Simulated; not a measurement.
**InBi: distorted cells**

Level of theory: DFT PBE, scalar-relativistic, plane waves, PAW.

Cutoff 420 eV; k points 8×8×10 on the computed 4-atom cell (Γ-centred); Gaussian smearing, width 0.10 eV; no spin polarisation.

Reference cell:

```yaml
crystal:
  lattice:
    - [4.97200, 0.00000, 0.00000]
    - [0.00000, 4.97200, 0.00000]
    - [0.00000, 0.00000, 4.83000]
  atoms:
    - { symbol: In, position: [0.00000, 0.00000, 0.00000] }
    - { symbol: In, position: [0.50000, 0.50000, 0.00000] }
    - { symbol: Bi, position: [0.00000, 0.50000, 0.38550] }
    - { symbol: Bi, position: [0.50000, 0.00000, 0.61450] }
```

Each variant moves atoms of this cell by the vectors given, if any (Å), and then applies a symmetric strain (tensor components, Cartesian axes). The reference cell isn't relaxed at this level. Energies are per atom at zero smearing, counted from the lowest variant. Pressure is positive in compression.

1. strain (xx yy zz yz xz xy, %) -2.70 -2.70 0.30 0.00 0.00 0.00; moves: Bi3 (0.000, 0.000, -0.042); Bi4 (0.000, 0.000, 0.042)
2. strain (xx yy zz yz xz xy, %) -4.21 -4.21 -1.21 0.00 0.00 0.00; moves: In1 (0.000, 0.000, -0.025); In2 (0.000, 0.000, -0.025); Bi3 (0.000, 0.000, -0.052); Bi4 (0.000, 0.000, 0.102)
3. strain (xx yy zz yz xz xy, %) -2.04 -2.04 6.96 0.00 0.00 0.00; moves: Bi3 (0.000, 0.000, -0.085); Bi4 (0.000, 0.000, 0.085)

```tsv
result	ΔE (meV/atom)	P (GPa)	largest force (eV/Å)
A	44.8	5.72	0.60
B	124.1	9.79	1.34
C	0.0	1.83	0.33
```

Question: Which variant gave which result?

Answer: A is 1, B is 2, C is 3. The pressure falls as the cell grows: from the smallest volume to the largest the variants are 2, 1, 3.

Spin–orbit coupling is left out, which can shift energies with elements as heavy as these.

Cost: 3 timed runs behind this (PBE single point; inputs of 4 atoms) took 36 to 48 s of wall time each, on one thread (processor not recorded). Launch command: `dft run input.yaml --threads 1 --pin off --max-ram 1331MiB --backend cpu --events-out ev --progress --plain --runs-dir out`. The program was a development build.
